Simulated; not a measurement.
# Ti3Nb (I4/mmm): further runs

The runs below take Ti3Nb through single point, equation of state, with r2SCAN.

All numbers are computed with an electronic-structure code; they aren't measurements. Logs are shortened: lines on timing, memory, paths and dates and some standing lists are left out, and cuts for length are marked.

### Step 1. Starting point

It takes space group I4/mmm (No. 139, tetragonal). The conventional cell has a = 3.955 Å, b = 3.955 Å, c = 8.983 Å, α = 90.00°, β = 90.00°, γ = 90.00°. Nb (site symmetry 4/mmm) has 12 Ti at 2.80 to 2.99 Å as nearest neighbours. Ti (site symmetry 4/mmm) is surrounded by 4 Nb at 2.80 Å and 8 Ti at 2.99 Å. Around Ti (site symmetry -4m2) lie 8 Ti at 2.80 to 2.99 Å and 4 Nb at 2.99 Å.

The cell comes from a database or a generator and needn't be the stable form of this composition.

### Step 2. Single point, r2SCAN, 16.51 Å³/atom (volume scaled by 0.94)

Input file input.yaml:

```yaml
crystal:
  lattice:
    - [-1.9372010806, 1.9372010806, 4.3998227623]
    - [1.9372010806, -1.9372010806, 4.3998227623]
    - [1.9372010806, 1.9372010806, -4.3998227623]
  atoms:
    - { symbol: Nb, position: [0.0, 0.0, 0.0] }
    - { symbol: Ti, position: [0.5, 0.5, 0.0] }
    - { symbol: Ti, position: [0.25, 0.75, 0.5] }
    - { symbol: Ti, position: [0.75, 0.25, 0.5] }
hamiltonian:
  xc: r2scan
  pseudopotentials: { kind: paw }
kpoints:
  mp_grid: { grid: [9, 9, 9] }
scf:
  occupations: { method: fermi_dirac, width: 0.05 }
output:
  forces: true
  stress: true
  eigenvalues: true
  write_density: true
  write_potential: true
  elf: true
  volumetric_format: npy
```

Potentials or basis: built-in PAW.

On the command line:

```sh
> dft run input.yaml --threads 2 --pin off --max-ram 5632MiB --backend cpu --events-out ev --progress --plain --runs-dir out
```

Output:

```text
Warning: RAYON_NUM_THREADS=2 ignored (pool sized by the plan → 2); use --threads N
Engine: dft, aarch64-unknown-linux-gnu
Pseudopotentials: kind: paw
Pseudopotential: Nb, paw, valence charge 13, recommended cutoff 500 eV (meta_gga), Nb.paw
Pseudopotential: Ti, paw, valence charge 12, recommended cutoff 500 eV (meta_gga), Ti.paw
Functional definition: r2SCAN
  parameter k0 = 0.174
  parameter k1 = 0.065
  parameter a1 = 4.9479
  exchange = r2scan_x(k0 = k0, k1 = k1, a1 = a1)
  correlation = r2scan_c
Crystal: 4 atoms, lattice volume = 66.046 Å³
Basis set: ecut = 500 eV, 1677 PW (Γ), exchange–correlation on 160×160×160 points (64 copies of the dense FFT grid, shifted against one another)
Bands: 30, of which v1, the nominal top of the filled ones, is band 25 counted from 1 (24 counted from 0)
Symmetry: 16 space group operations
Space group: I4/mmm (ITA 139), of the structure as read, at distance tolerance 4.0e-5 Å
k-points: 75 of 729
Non-local potential: Nb, projectors of the file, l = 0: 3, l = 1: 2, l = 2: 2, l = 3: 1
Non-local potential: Ti, projectors of the file, l = 0: 3, l = 1: 2, l = 2: 3, l = 3: 1
PAW form: soft (Blöchl's): semilocal exchange-correlation on the pseudo side does not see the compensation charge
PAW frozen core: Nb, regenerated for the run's functional (the file was generated under x = pbe(κ = 0.804, μ = 0.2195149727645171), c = pbe(β = 0.06672455060314922))
PAW frozen core: Ti, regenerated for the run's functional (the file was generated under x = pbe(κ = 0.804, μ = 0.2195149727645171), c = pbe(β = 0.06672455060314922))
PAW one-centre angular grid: Nb, 590 points (default); XC on 160 Gauss nodes
PAW one-centre angular grid: Ti, 590 points (default); XC on 160 Gauss nodes
Initial density: superposition of atomic densities (neutral atoms: chi_scale 0, normalization atom), corrected by the library's trained network
Initial wavefunctions: pseudopotential atomic-orbital guess
Functional: x = r2scan, c = r2scan; τ floored in thin density (d = 2e-4 eV/Å³)
SCF iter   1: F=—  HF=-12076.244981 eV  |F-HF|=—  |Δ(HF+E_count)|=         —  Δρ=1.71e-2  dr2=2.09e-1  dr2_τ=4.08e-2  ethr=1.77e-3  ⟨swp⟩=4.1  Hψ=8832  notcnv=0
preconditioner: auto → Kerker (q_TF=auto, 2.596 Å⁻¹)  [metal: Δε(μ)=0.003 eV  Ē_g=3.048 eV  σ=0.050 eV  W_gap=0.02  n_scr=14 (ndim 8)  ℏωp=18.8 eV  f_vac=0.000  D(μ)=5.70/eV (n_scr^D=76)]
SCF iter   2: F=—  HF=-12076.320787 eV  |F-HF|=—  |Δ(HF+E_count)|=   7.58e-2  Δρ=6.34e-3  dr2=3.63e-2  dr2_τ=6.50e-3  ethr=4.26e-4  ⟨swp⟩=2.4  Hψ=4760  notcnv=0
SCF iter   3: F=—  HF=-12076.320041 eV  |F-HF|=—  |Δ(HF+E_count)|=   7.46e-4  Δρ=3.48e-3  dr2=6.22e-3  dr2_τ=8.59e-4  ethr=7.40e-5  ⟨swp⟩=2.1  Hψ=3225  notcnv=0
SCF iter   4: F=—  HF=-12076.321417 eV  |F-HF|=—  |Δ(HF+E_count)|=   1.38e-3  Δρ=1.51e-3  dr2=1.20e-3  dr2_τ=7.80e-5  ethr=1.27e-5  ⟨swp⟩=2.2  Hψ=2894  notcnv=0
SCF iter   5: F=—  HF=-12076.321826 eV  |F-HF|=—  |Δ(HF+E_count)|=   4.09e-4  Δρ=4.12e-4  dr2=1.48e-4  dr2_τ=5.58e-6  ethr=2.44e-6  ⟨swp⟩=2.9  Hψ=4436  notcnv=0
SCF iter   6: F=—  HF=-12076.321844 eV  |F-HF|=—  |Δ(HF+E_count)|=   1.79e-5  Δρ=2.72e-4  dr2=8.53e-5  dr2_τ=3.82e-6  ethr=3.01e-7  ⟨swp⟩=2.0  Hψ=2803  notcnv=0
SCF iter   7: F=—  HF=-12076.321839 eV  |F-HF|=—  |Δ(HF+E_count)|=   5.73e-6  Δρ=9.72e-5  dr2=1.05e-5  dr2_τ=8.19e-8  ethr=1.74e-7  ⟨swp⟩=1.3  Hψ=2281  notcnv=0
SCF iter   8: F=—  HF=-12076.321838 eV  |F-HF|=—  |Δ(HF+E_count)|=   4.31e-8  Δρ=2.39e-5  dr2=6.80e-7  dr2_τ=5.71e-9  ethr=2.14e-8  ⟨swp⟩=1.4  Hψ=2305  notcnv=0
SCF iter   9: F=-12076.321838 eV  HF=-12076.321838 eV  |F-HF|=6.83e-9  |Δ(HF+E_count)|=   2.04e-8  Δρ=2.88e-6  dr2=9.77e-9  dr2_τ=7.96e-11  ethr=2.04e-10  ⟨swp⟩=6.4  Hψ=13092  notcnv=0
SCF 1 converged in 9 iterations: F = -12076.321838 eV  dr2 = 9.77e-9
SCF converged after 9 iterations
Free energy (F): -12076.321838 eV
Harris-Foulkes:  -12076.321838 eV  (|F-HF|=6.83e-9)
Internal energy: -12076.275607 eV  (E = F + TS)
E sigma→0 (E₀):  -12076.298723 eV
Entropy (-TS):   -0.046231 eV (-11.558 meV/atom)
Fermi energy:    15.492008 eV
--- Per-component energies (eV) ---
  E_band       = -538.631914
  E_kinetic    = 1218.759752
  E_local      = -2990.478875  (includes V_loc(G=0)·N_el)
  E_nonlocal   = 142.635656
  E_hartree    = 1168.289929
  E_xc         = -450.307478
  E_vxc        = -638.210897  (∫ρ·V_xc dr)
  E_paw        = -6261.618306  (= ΣΔE_a)
  E_vpaw       = -650.516338  (= ΣTr[D̂ρ^β])
  E_aug_tail   = 0.000293  (compensation charges beyond the density's cutoff)
  E_vtau       = 42.599786  (kinetic-family band-sum trace: ∫τ·v_τ [+ j·A + Jᵃ·Aᵃ] dr)
  E_ewald      = -4902.603778
  E_core_change = -0.952802  (= ΣΔE_core)
  E_smearing   = -0.046231  (= −TS)
  E_closure    = -0.000000  (closes the sum)
  Σ components = -12076.321838   (vs F -12076.321838, Δ=0.00e0)
--- Forces (eV/Å), atoms counted from 1 ---
  atom   1  Nb    -0.00000000     0.00000000     0.00000000
  atom   2  Ti    -0.00000000     0.00000000     0.00000000
  atom   3  Ti    -0.00000000    -0.00000000     0.00000000
  atom   4  Ti     0.00000000    -0.00000000     0.00000000
  max |Σ_I F_I| component: 3.47e-18 eV/Å
--- Stress (GPa, compression-positive) ---
        7.624069       0.000000       0.000000
        0.000000       7.624069      -0.000000
        0.000000      -0.000000       7.793313
  P = ⅓ Tr σ = 7.6805 GPa (76.805 kbar)
--- Band table (eV; the first three rows and the last of 75) ---
  k-point 0: bands = ["-43.4643", "-43.2788", "-43.2605", "-40.4358", "-18.8707", "-18.8707", "-18.8517", "-18.6003", "-18.6003", "-18.4831", "-18.3251", "-18.3251", "-18.2741", "-15.8083", "-15.8083", "-15.7822", "8.9009", "12.1692", "12.6377", "13.2481", "13.4402", "14.6992", "14.6992", "15.2685", "15.2685", "15.6113", "16.9094", "16.9094", "17.3504", "17.6312"]
  k-point 1: bands = ["-43.4530", "-43.2883", "-43.2607", "-40.4369", "-18.8987", "-18.8176", "-18.8029", "-18.6449", "-18.5839", "-18.4553", "-18.3952", "-18.3179", "-18.2792", "-15.8482", "-15.8070", "-15.7848", "9.2344", "12.4363", "12.9186", "13.4494", "13.6439", "14.2806", "14.8545", "14.9299", "15.4701", "15.7928", "16.5563", "16.7033", "17.0137", "17.7234"]
  k-point 2: bands = ["-43.4236", "-43.3122", "-43.2623", "-40.4390", "-18.9502", "-18.7450", "-18.7253", "-18.6289", "-18.6285", "-18.5164", "-18.4155", "-18.3016", "-18.2976", "-15.9044", "-15.8034", "-15.7916", "10.1529", "13.0688", "13.4372", "13.7225", "13.8097", "14.2006", "14.2212", "15.2453", "15.8692", "15.9354", "16.0208", "16.1168", "17.3122", "17.3577"]
  k-point 74: bands = ["-43.4389", "-43.2843", "-43.2786", "-40.4391", "-18.9177", "-18.9166", "-18.6452", "-18.5257", "-18.5197", "-18.4864", "-18.4711", "-18.3481", "-18.3316", "-15.8359", "-15.8156", "-15.8113", "11.1566", "11.3401", "11.9710", "12.5068", "13.1413", "13.1610", "14.0483", "14.6953", "15.7602", "16.0081", "18.0283", "18.1777", "18.3062", "18.4077"]
```

Run time: 16 s. Hardware: 2 threads of Arm Neoverse V2, shared host; peak memory 0.73 GiB.

Results:

* Free energy: -12076.3218 eV
* Pressure: 7.7 GPa
* Band gap on the k mesh: none (metal or under the smearing width)

Caveat: the PAW data sets come from PBE, with cores solved anew for the run's functional, which leaves a small shift of forces and pressure.

### Step 3. Single point, r2SCAN, 16.86 Å³/atom (volume scaled by 0.96)

input.yaml: that of step 2 with these lines changed.

```diff
@@ -2,5 +2,5 @@
   lattice:
-    - [-1.9372010806, 1.9372010806, 4.3998227623]
-    - [1.9372010806, -1.9372010806, 4.3998227623]
-    - [1.9372010806, 1.9372010806, -4.3998227623]
+    - [-1.9508437912, 1.9508437912, 4.4308084506]
+    - [1.9508437912, -1.9508437912, 4.4308084506]
+    - [1.9508437912, 1.9508437912, -4.4308084506]
   atoms:
```

Potentials or basis: built-in PAW.

On the command line:

```sh
> dft run input.yaml --threads 2 --pin off --max-ram 5632MiB --backend cpu --events-out ev --progress --plain --runs-dir out
```

Run time: 16 s. Hardware: 2 threads of Arm Neoverse V2, shared host; peak memory 0.73 GiB.

It converged, with:

| Item | Value |
| --- | --- |
| Free energy | -12076.3754 eV |
| Pressure | 4.6 GPa |
| Band gap on the k mesh | none (metal or under the smearing width) |

Caveat: the PAW data sets come from PBE, with cores solved anew for the run's functional, which leaves a small shift of forces and pressure.

### Step 4. Single point, r2SCAN, 17.21 Å³/atom (volume scaled by 0.98)

input.yaml: that of step 3 with these lines changed.

```diff
@@ -2,5 +2,5 @@
   lattice:
-    - [-1.9508437912, 1.9508437912, 4.4308084506]
-    - [1.9508437912, -1.9508437912, 4.4308084506]
-    - [1.9508437912, 1.9508437912, -4.4308084506]
+    - [-1.9642983115, 1.9642983115, 4.4613667159]
+    - [1.9642983115, -1.9642983115, 4.4613667159]
+    - [1.9642983115, 1.9642983115, -4.4613667159]
   atoms:
@@ -21,5 +21 @@
   eigenvalues: true
-  write_density: true
-  write_potential: true
-  elf: true
-  volumetric_format: npy
```

On the command line:

```sh
> dft run input.yaml --threads 2 --pin off --max-ram 5632MiB --backend cpu --events-out ev --progress --plain --runs-dir out
```

Run time: 13 s. Hardware: 2 threads of Arm Neoverse V2, shared host; peak memory 0.74 GiB.

The run converged. Its results:

| Quantity | Value |
| --- | --- |
| Free energy | -12076.4030 eV |
| Pressure | 1.7 GPa |
| Band gap on the k mesh | none (metal or under the smearing width) |

Caveat: the PAW data sets come from PBE, with cores solved anew for the run's functional, which leaves a small shift of forces and pressure.

### Step 5. Single point, r2SCAN, 17.57 Å³/atom

input.yaml: that of step 4 with these lines changed.

```diff
@@ -2,5 +2,5 @@
   lattice:
-    - [-1.9642983115, 1.9642983115, 4.4613667159]
-    - [1.9642983115, -1.9642983115, 4.4613667159]
-    - [1.9642983115, 1.9642983115, -4.4613667159]
+    - [-1.977571, 1.977571, 4.491512]
+    - [1.977571, -1.977571, 4.491512]
+    - [1.977571, 1.977571, -4.491512]
   atoms:
@@ -21 +21,5 @@
   eigenvalues: true
+  write_density: true
+  write_potential: true
+  elf: true
+  volumetric_format: npy
```

On the command line:

```sh
> dft run input.yaml --threads 2 --pin off --max-ram 5632MiB --backend cpu --events-out ev --progress --plain --runs-dir out
```

Run time: 17 s. Hardware: 2 threads of Arm Neoverse V2, shared host; peak memory 0.73 GiB.

The run converged. Its results:

```
Free energy            : -12076.4068 eV
Pressure               : -0.8 GPa
Band gap on the k mesh : none (metal or under the smearing width)
```

Caveat: the PAW data sets come from PBE, with cores solved anew for the run's functional, which leaves a small shift of forces and pressure.

### Step 6. Single point, r2SCAN, 17.92 Å³/atom (volume scaled by 1.02)

input.yaml: that of step 5 with these lines changed.

```diff
@@ -2,5 +2,5 @@
   lattice:
-    - [-1.977571, 1.977571, 4.491512]
-    - [1.977571, -1.977571, 4.491512]
-    - [1.977571, 1.977571, -4.491512]
+    - [-1.9906678784, 1.9906678784, 4.5212579795]
+    - [1.9906678784, -1.9906678784, 4.5212579795]
+    - [1.9906678784, 1.9906678784, -4.5212579795]
   atoms:
@@ -21,5 +21 @@
   eigenvalues: true
-  write_density: true
-  write_potential: true
-  elf: true
-  volumetric_format: npy
```

Potentials or basis: built-in PAW.

On the command line:

```sh
> dft run input.yaml --threads 2 --pin off --max-ram 5632MiB --backend cpu --events-out ev --progress --plain --runs-dir out
```

It took 13 s on 2 threads of Arm Neoverse V2, shared host; peak memory 0.74 GiB.

It converged, with:

```yaml
Free_energy: -12076.3890 eV
Pressure: -3.2 GPa
Band_gap_on_the_k_mesh: none (metal or under the smearing width)
```

Caveat: the PAW data sets come from PBE, with cores solved anew for the run's functional, which leaves a small shift of forces and pressure.

### Step 7. Single point, r2SCAN, 18.27 Å³/atom (volume scaled by 1.04)

input.yaml: that of step 6 with these lines changed.

```diff
@@ -2,5 +2,5 @@
   lattice:
-    - [-1.9906678784, 1.9906678784, 4.5212579795]
-    - [1.9906678784, -1.9906678784, 4.5212579795]
-    - [1.9906678784, 1.9906678784, -4.5212579795]
+    - [-2.0035946554, 2.0035946554, 4.5506176202]
+    - [2.0035946554, -2.0035946554, 4.5506176202]
+    - [2.0035946554, 2.0035946554, -4.5506176202]
   atoms:
@@ -21 +21,5 @@
   eigenvalues: true
+  write_density: true
+  write_potential: true
+  elf: true
+  volumetric_format: npy
```

On the command line:

```sh
> dft run input.yaml --threads 2 --pin off --max-ram 5632MiB --backend cpu --events-out ev --progress --plain --runs-dir out
```

Wall time 16 s (2 threads of Arm Neoverse V2, shared host); peak memory 0.74 GiB.

The run converged. Its results:

```yaml
Free_energy: -12076.3514 eV
Pressure: -5.3 GPa
Band_gap_on_the_k_mesh: none (metal or under the smearing width)
```

Caveat: the PAW data sets come from PBE, with cores solved anew for the run's functional, which leaves a small shift of forces and pressure.

### Step 8. Single point, r2SCAN, 18.62 Å³/atom (volume scaled by 1.06)

input.yaml: that of step 7 with these lines changed.

```diff
@@ -2,5 +2,5 @@
   lattice:
-    - [-2.0035946554, 2.0035946554, 4.5506176202]
-    - [2.0035946554, -2.0035946554, 4.5506176202]
-    - [2.0035946554, 2.0035946554, -4.5506176202]
+    - [-2.0163567489, 2.0163567489, 4.5796032273]
+    - [2.0163567489, -2.0163567489, 4.5796032273]
+    - [2.0163567489, 2.0163567489, -4.5796032273]
   atoms:
@@ -21,5 +21 @@
   eigenvalues: true
-  write_density: true
-  write_potential: true
-  elf: true
-  volumetric_format: npy
```

On the command line:

```sh
> dft run input.yaml --threads 2 --pin off --max-ram 5632MiB --backend cpu --events-out ev --progress --plain --runs-dir out
```

It took 13 s on 2 threads of Arm Neoverse V2, shared host; peak memory 0.75 GiB.

Results (log left out):

```yaml
Free_energy: -12076.2957 eV
Pressure: -7.3 GPa
Band_gap_on_the_k_mesh: none (metal or under the smearing width)
```

Caveat: the PAW data sets come from PBE, with cores solved anew for the run's functional, which leaves a small shift of forces and pressure.

### Step 9. Equation of state, r2SCAN

Potentials or basis: built-in PAW.

This step only gathers the single runs of the series.

Results:

| Quantity | Value |
| --- | --- |
| Equilibrium volume | 17.45 Å³/atom |
| Bulk modulus at fixed shape and positions | 126 GPa |
| Pressure derivative of the bulk modulus | 3.5 |

Energy against volume, from the lowest point:
```tsv
volume (Å³/atom)	energy (meV/atom)
16.511	21.23
16.863	7.84
17.214	0.95
17.565	0.00
17.917	4.45
18.268	13.86
18.619	27.77
```

Caveat: the cell was scaled at fixed shape and fractional positions, which overstates the stiffness of a crystal with free parameters, most of all of layers and chains; the PAW data sets were made with another functional, which shifts forces and pressure a little.
